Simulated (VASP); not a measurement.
Crystal: MnO.

```
Mn O
1.0
     0.00000    2.22200    2.22200
     2.22200    0.00000    2.22200
     4.44400    4.44400    0.00000
Mn O
2 2
Cartesian
  0.0000 0.0000 0.0000
  2.2220 2.2220 0.0000
  2.2220 2.2220 2.2220
  4.4440 4.4440 2.2220
```

Base run:

- Program: VASP 6.6.1
- Functional: LDA
- Potentials or basis: VASP PAW LDA potentials, release 64 (Mn_pv, O)
- Cutoff: 520 eV
- k mesh: 8 × 8 × 8
- Occupations: fermi-dirac, width 0.05 eV
- Spin: no spin polarisation

Its results: band gap on the k mesh none (metal or under the smearing width); pressure -46.4 GPa.

**Question.** The run is repeated on the same cell with these changes: spin from no spin polarisation to non-collinear spin, random start; further incar settings from ALGO = Normal; EDIFF = 1e-06; NBANDS = 27 to ALGO = Normal; EDIFF = 1e-06; NBANDS = 52. What comes out?

**Answer.** Band gap on the k mesh 0.73 eV; pressure -14.2 GPa; net moment 0.01 μB per cell.

Caveats: the pressure on the cell as given is tens of GPa (some runs); semilocal functionals often make such compounds metallic where correlation or magnetic order opens a gap, which also shifts bond lengths (some runs).

A k mesh can miss the band edges.

Run times: of two timed runs behind this (LDA single point; inputs of 4 atoms), the shorter needed 47 s of wall time and the longer 53 min, on one MPI rank of Intel Xeon Platinum 8488C (Sapphire Rapids). Launch command of the longer: `mpirun -np 1 vasp_ncl > vasp.out`. The hosts were shared, so the times are rough.
